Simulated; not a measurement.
Write the native input for the program that does the following.

```
Task                : projected density of states
Functional          : PBEsol
Potentials or basis : built-in PAW
Cutoff              : 420 eV (not typed: the program's choice for these potentials)
k mesh              : 10 × 10 × 10
Occupations         : fermi-dirac, width 0.05 eV
Spin                : collinear spin, ferromagnetic start
Starting moments    : [3.0, 0.0, 0.0] μB
Hubbard terms       : Fe d U = 4 eV
Hubbard projectors  : ortho-atomic (the default)
Double counting     : fll (the default)
```

Crystal: FeO2.

```xyz
3
Lattice="1.4959 0.8636 4.9211 -1.4959 0.8636 4.9211 0.0000 -1.7273 4.9211" Properties=species:S:1:pos:R:3 pbc="T T T"
Fe    0.0000    0.0000    7.3817
O     0.0000    0.0000    3.4264
O     0.0000    0.0000   11.3371
```

The cell comes from a database or a generator and needn't be the stable form of this composition.

These files were run (other wordings do the same):

input.yaml

```yaml
crystal:
  lattice:
    - [1.4958539147, 0.8636316603, 4.9211385085]
    - [-1.4958539147, 0.8636316603, 4.9211385085]
    - [0.0, -1.7272633207, 4.9211385085]
  atoms:
    - { symbol: Fe, position: [0.5, 0.5, 0.5], spin: 3.0 }
    - { symbol: O, position: [0.232084, 0.232084, 0.232084] }
    - { symbol: O, position: [0.767916, 0.767916, 0.767916] }
hamiltonian:
  xc: pbesol
  pseudopotentials: { kind: paw }
  hubbard: { sites: [{ species: Fe, l: d, u_eff: 4.0 }] }
magnetization:
  spin_polarized: true
kpoints:
  mp_grid: { grid: [10, 10, 10] }
scf:
  occupations: { method: fermi_dirac, width: 0.05 }
  n_extra_bands: 7
output:
  forces: true
  stress: true
  eigenvalues: true
  dos: { projected: true, de: 0.05, nscf_kmesh: { grid: [15, 15, 15] } }
```

Potentials or basis: built-in PAW.

Launch:

```sh
$ dft run input.yaml --threads 2 --pin off --max-ram 5632MiB --backend cpu --events-out ev --progress --plain --runs-dir out
```

Results of the run:

```
Pressure                             : -5.9 GPa
Largest force                        : 0.419 eV/Å
Band gap on the k mesh               : none (metal or under the smearing width)
Net moment                           : 4.00 μB per cell
Absolute moment                      : 4.09 μB per cell
Site moments                         : Fe +3.54; O +0.04 μB
Density of states at the Fermi level : 2.93 states/eV per cell
```

Caveat: the magnetic or orbital state may not be the lowest; the pressure holds a Pulay correction of +0.7 GPa for the finite cutoff; a cell with one magnetic atom can't hold antiferromagnetic order, which such compounds often take; the PAW data sets come from PBE, with cores solved anew for the run's functional, which leaves a small shift of forces and pressure.

Wall time 2.4 min on 2 threads of Arm Neoverse V2, on a shared host, peak memory 1.3 GiB.
